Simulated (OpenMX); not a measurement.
# In in OpenMX: reference runs

Reference runs on In: the cell as given.

Program: OpenMX 3.8.5. These are calculated values, not measurements. Logs are shortened: lines on timing, memory, paths and dates and some standing lists are left out, and cuts for length are marked.

## (1) The cell of the first run

The cell holds a slab with vacuum, 4 atoms: a = 3.339 Å, b = 3.339 Å, c = 23.207 Å, α = 90.00°, β = 90.00°, γ = 120.00°.

The slab is cut from a database's or a generator's crystal, which needn't be the stable form of the element.

## (2) Single point, PBE (the (0 0 1) slab of In, cut from the database cell, not relaxed)

File In.dat:

```
System.CurrrentDirectory             ./
System.Name                          In
DATA.PATH                            ./DFT_DATA13
level.of.stdout                      1
level.of.fileout                     1
Species.Number                       2
<Definition.of.Atomic.Species
  In  In7.0-s3p2d2           In_PBE13
  E   H7.0-s2p1              E
Definition.of.Atomic.Species>

Atoms.Number                         6
Atoms.SpeciesAndCoordinates.Unit     FRAC
<Atoms.SpeciesAndCoordinates
    1  In    0.6666666667    0.3333333333    0.3231719003   6.500  6.500
    2  In    0.3333333333    0.6666666667    0.4413060572   6.500  6.500
    3  In    0.6666666667    0.3333333333    0.5586939428   6.500  6.500
    4  In    0.3333333333    0.6666666667    0.6768280997   6.500  6.500
    5  E     0.3333333333    0.6666666667    0.7716251904   0.000  0.000
    6  E     0.6666666667    0.3333333333    0.2283748096   0.000  0.000
Atoms.SpeciesAndCoordinates>

Atoms.UnitVectors.Unit               Ang
<Atoms.UnitVectors
     3.3392736332    0.0000000000    0.0000000000
    -1.6696368166    2.8918957965    0.0000000000
     0.0000000000    0.0000000000   23.2074632500
Atoms.UnitVectors>

scf.XcType                           GGA-PBE
scf.SpinPolarization                 off
scf.ElectronicTemperature            580.226
scf.energycutoff                     500.0
scf.maxIter                          100
scf.EigenvalueSolver                 band
scf.Kgrid                            9 9 1
scf.Mixing.Type                      rmm-diisk
scf.Init.Mixing.Weight               0.05
scf.Min.Mixing.Weight                0.001
scf.Max.Mixing.Weight                0.3
scf.Mixing.History                   25
scf.Mixing.StartPulay                8
scf.criterion                        1.0e-8
MD.Type                              nomd
```

Potentials or basis: OpenMX 2013 PBE set, In7.0-s3p2d2, grid cutoff 500 Ry.

Started as:

```sh
> openmx In.dat -nt 1 > In.std
```

In.out:

```text
Required cutoff energy (Ryd) for 3D-grids = 500.0000
      Used cutoff energy (Ryd) for 3D-grids = 528.7578, 528.7578, 509.1759
  Num. of grids of a-, b-, and c-axes = 40, 40, 315

  Num.Grid1.    40
  Num.Grid2.    40
  Num.Grid3.   315

  Cell_Volume =   1512.372692215259 (Bohr^3)
  GridVol     =      0.003000739469 (Bohr^3)
  Cell vectors (bohr) of the grid cell (gtv)
    gtv_a =  0.157757804191,  0.000000000000,  0.000000000000
    gtv_b = -0.078878902095,  0.136622266073,  0.000000000000
    gtv_c =  0.000000000000,  0.000000000000,  0.139224591849
    |gtv_a| =  0.157757804191
    |gtv_b| =  0.157757804189
    |gtv_c| =  0.139224591849

***********************************************************

***********************************************************
                  SCF history at MD= 1
***********************************************************

   SCF=   1  NormRD=  1.000000000000  Uele= -29.020816871208
   SCF=   2  NormRD=  0.707890421227  Uele= -29.075787819318
   SCF=   3  NormRD=  0.621783993497  Uele= -29.170570813684
   SCF=   4  NormRD=  0.404344927685  Uele= -29.418781855403
   SCF=   5  NormRD=  0.275337281347  Uele= -29.574444067650
   SCF=   6  NormRD=  0.195637859400  Uele= -29.673272367952
   SCF=   7  NormRD=  0.143713152955  Uele= -29.736842337080
   SCF=   8  NormRD=  0.107974026337  Uele= -29.778307033596
   SCF=   9  NormRD=  0.017154886220  Uele= -29.861402086032
   SCF=  10  NormRD=  0.031377721586  Uele= -29.888036595776
   SCF=  11  NormRD=  0.010241994451  Uele= -29.868492398304
   SCF=  12  NormRD=  0.000793853246  Uele= -29.869868686441
   SCF=  13  NormRD=  0.000145691288  Uele= -29.870035797879
   SCF=  14  NormRD=  0.000041977394  Uele= -29.870097534546
   SCF=  15  NormRD=  0.000058261028  Uele= -29.870095024517
   SCF=  16  NormRD=  0.000076471382  Uele= -29.870095119764
   SCF=  17  NormRD=  0.000000747205  Uele= -29.870095752635
   SCF=  18  NormRD=  0.000000030553  Uele= -29.870095126604
   SCF=  19  NormRD=  0.000000001904  Uele= -29.870095118015

***********************************************************
        Total energy (Hartree) at MD = 1
***********************************************************

  Uele.        -29.870095118015

  Ukin.        179.753507756967
  UH0.       -1762.440509340494
  UH1.           0.005188060445
  Una.        -139.837901892520
  Unl.         -28.664489606454
  Uxc0.        -17.694516223628
  Uxc1.        -17.694516223628
  Ucore.      1556.726670083578
  Uhub.          0.000000000000
  Ucs.           0.000000000000
  Uzs.           0.000000000000
  Uzo.           0.000000000000
  Uef.           0.000000000000
  UvdW           0.000000000000
  Utot.       -229.846567385734

  Note:
[... 19 lines left out ...]
  (see also PRB 72, 045121(2005) for the energy contributions)

  Chemical potential (Hartree)      -0.130436253198

***********************************************************
           Eigenvalues (Hartree) of SCF KS-eq.
***********************************************************

   Chemical Potential (Hatree) =  -0.13043625319841
   Number of States            =  51.99999999999999
   Eigenvalues
              Up-spin           Down-spin

   kloop=0
   k1=  -0.44444 k2=  -0.44445 k3=   0.00000

    1   -0.67493540774309  -0.67493540774309
    2   -0.67383854348692  -0.67383854348692
    3   -0.67299162075023  -0.67299162075023
    4   -0.67197718642088  -0.67197718642088
    5   -0.67139793121397  -0.67139793121397
    6   -0.67028638089358  -0.67028638089358
[... 26 lines left out ...]
   33    0.02259830787671   0.02259830787671
   34    0.05199742591888   0.05199742591888
   [... 52 higher levels ...]

   kloop=1
   k1=  -0.44444 k2=  -0.33333 k3=   0.00000

    1   -0.67259403684107  -0.67259403684107
    2   -0.67189522557313  -0.67189522557313
    3   -0.67166841071835  -0.67166841071835
    4   -0.67044024915953  -0.67044024915953
    5   -0.66982609256371  -0.66982609256371
    6   -0.66856693233594  -0.66856693233594
[... 26 lines left out ...]
   33   -0.00210102119407  -0.00210102119407
   34    0.01619793055106   0.01619793055106
   [... 52 higher levels ...]

   [... 38 further k-points ...]

   kloop=40
   k1=   0.00000 k2=  -0.00000 k3=   0.00000

    1   -0.67292906986595  -0.67292906986595
    2   -0.67264094355730  -0.67264094355730
    3   -0.67128603811438  -0.67128603811438
    4   -0.67023748736095  -0.67023748736095
    5   -0.66960300911918  -0.66960300911918
    6   -0.66930094812026  -0.66930094812026
[... 26 lines left out ...]
   33    0.21436754984074   0.21436754984074
   34    0.21445917164752   0.21445917164752
   [... 52 higher levels ...]

***********************************************************
                   Mulliken populations
***********************************************************

  Total spin moment (muB)   0.000000000

                    Up spin      Down spin     Sum           Diff
      1   In      6.483987477  6.483987477  12.967974954   0.000000000
      2   In      6.505962281  6.505962281  13.011924561   0.000000000
      3   In      6.505962281  6.505962281  13.011924561   0.000000000
      4   In      6.483987477  6.483987477  12.967974953   0.000000000
      5    E      0.010050243  0.010050243   0.020100485   0.000000000
      6    E      0.010050243  0.010050243   0.020100485   0.000000000

 Sum of MulP: up   =    26.00000 down          =    26.00000
              total=    52.00000 ideal(neutral)=    52.00000

  Decomposed Mulliken populations

    1   In          Up spin      Down spin     Sum           Diff
            multiple
  s           0    0.849671377  0.849671377   1.699342754   0.000000000
   sum over m      0.849671377  0.849671377   1.699342754   0.000000000
  s           1    0.004113020  0.004113020   0.008226040   0.000000000
   sum over m      0.004113020  0.004113020   0.008226040   0.000000000
  s           2   -0.000323969 -0.000323969  -0.000647939   0.000000000
   sum over m     -0.000323969 -0.000323969  -0.000647939   0.000000000
   sum over m+mul  0.853460428  0.853460428   1.706920855   0.000000000
  px          0    0.221858815  0.221858815   0.443717630   0.000000000
  py          0    0.221956417  0.221956417   0.443912833   0.000000000
  pz          0    0.180538751  0.180538751   0.361077502   0.000000000
   sum over m      0.624353983  0.624353983   1.248707965   0.000000000
  px          1   -0.017879111 -0.017879111  -0.035758221   0.000000000
  py          1   -0.017927216 -0.017927216  -0.035854431   0.000000000
  pz          1   -0.011659620 -0.011659620  -0.023319240   0.000000000
   sum over m     -0.047465946 -0.047465946  -0.094931892   0.000000000
   sum over m+mul  0.576888037  0.576888037   1.153776074   0.000000000
  d3z^2-r^2   0    0.998865383  0.998865383   1.997730765   0.000000000
  dx^2-y^2    0    0.998334231  0.998334231   1.996668463   0.000000000
  dxy         0    0.998331751  0.998331751   1.996663503   0.000000000
  dxz         0    0.999076093  0.999076093   1.998152187   0.000000000
  dyz         0    0.999076994  0.999076994   1.998153989   0.000000000
   sum over m      4.993684453  4.993684453   9.987368906   0.000000000
  d3z^2-r^2   1    0.008228713  0.008228713   0.016457426   0.000000000
  dx^2-y^2    1    0.014853227  0.014853227   0.029706453   0.000000000
  dxy         1    0.014914486  0.014914486   0.029828972   0.000000000
  dxz         1    0.010980729  0.010980729   0.021961458   0.000000000
  dyz         1    0.010977405  0.010977405   0.021954809   0.000000000
   sum over m      0.059954559  0.059954559   0.119909119   0.000000000
   sum over m+mul  5.053639012  5.053639012  10.107278025   0.000000000
[... 97 lines left out ...]
    5    E          Up spin      Down spin     Sum           Diff
            multiple
  s           0    0.006209850  0.006209850   0.012419699   0.000000000
   sum over m      0.006209850  0.006209850   0.012419699   0.000000000
  s           1    0.003820497  0.003820497   0.007640993   0.000000000
   sum over m      0.003820497  0.003820497   0.007640993   0.000000000
   sum over m+mul  0.010030346  0.010030346   0.020060693   0.000000000
  px          0    0.003855483  0.003855483   0.007710966   0.000000000
  py          0    0.003858200  0.003858200   0.007716400   0.000000000
  pz          0   -0.007693787 -0.007693787  -0.015387573   0.000000000
   sum over m      0.000019896  0.000019896   0.000039793   0.000000000
   sum over m+mul  0.000019896  0.000019896   0.000039793   0.000000000

    6    E          Up spin      Down spin     Sum           Diff
            multiple
  s           0    0.006209850  0.006209850   0.012419699   0.000000000
   sum over m      0.006209850  0.006209850   0.012419699   0.000000000
  s           1    0.003820497  0.003820497   0.007640993   0.000000000
   sum over m      0.003820497  0.003820497   0.007640993   0.000000000
   sum over m+mul  0.010030346  0.010030346   0.020060693   0.000000000
  px          0    0.003855483  0.003855483   0.007710966   0.000000000
  py          0    0.003858200  0.003858200   0.007716400   0.000000000
  pz          0   -0.007693787 -0.007693787  -0.015387573   0.000000000
   sum over m      0.000019896  0.000019896   0.000039793   0.000000000
   sum over m+mul  0.000019896  0.000019896   0.000039793   0.000000000

***********************************************************
       xyz-coordinates (Ang) and forces (Hartree/Bohr)
***********************************************************

<coordinates.forces
  6
    1    In     1.66964   0.96397   7.50000  -0.000002097059 -0.000100892968 -0.002123565122
    2    In    -0.00000   1.92793  10.24159  -0.000002508784  0.000208799994  0.002396060543
    3    In     1.66964   0.96397  12.96587   0.000002508784 -0.000208799995 -0.002396060561
    4    In    -0.00000   1.92793  15.70746   0.000002097049  0.000100892968  0.002123565171
    5     E    -0.00000   1.92793  17.90746  -0.000000090058  0.000000052135  0.000361104093
    6     E     1.66964   0.96397   5.30000   0.000000090068 -0.000000052135 -0.000361104093
coordinates.forces>

***********************************************************
       Fractional coordinates of the final structure
***********************************************************

     1     In     0.66666666670000   0.33333333330000   0.32317190030000
     2     In     0.33333333330000   0.66666666670000   0.44130605720000
     3     In     0.66666666670000   0.33333333330000   0.55869394280000
     4     In     0.33333333330000   0.66666666670000   0.67682809970000
     5      E     0.33333333330000   0.66666666670000   0.77162519040000
     6      E     0.66666666670000   0.33333333330000   0.22837480960000
```

It took 3.6 min on 1 thread of Intel Xeon Platinum 8375C at 2.90GHz (Ice Lake), shared host; peak memory 1.7 GiB.

What came out:

| Item | Value |
| --- | --- |
| Free energy | -6254.4591 eV |
| Largest force | 0.124 eV/Å |
| Band gap on the k mesh | none (metal or under the smearing width) |
| Work function | 3.54 eV |

Forces in eV/Å, atoms in the order of the input:
```
In   0.000 -0.005 -0.109
In   0.000  0.011  0.123
In   0.000 -0.011 -0.123
In   0.000  0.005  0.109
```

Caveat: the basis of atomic orbitals isn't converged, which shifts pressures, moduli and gaps.
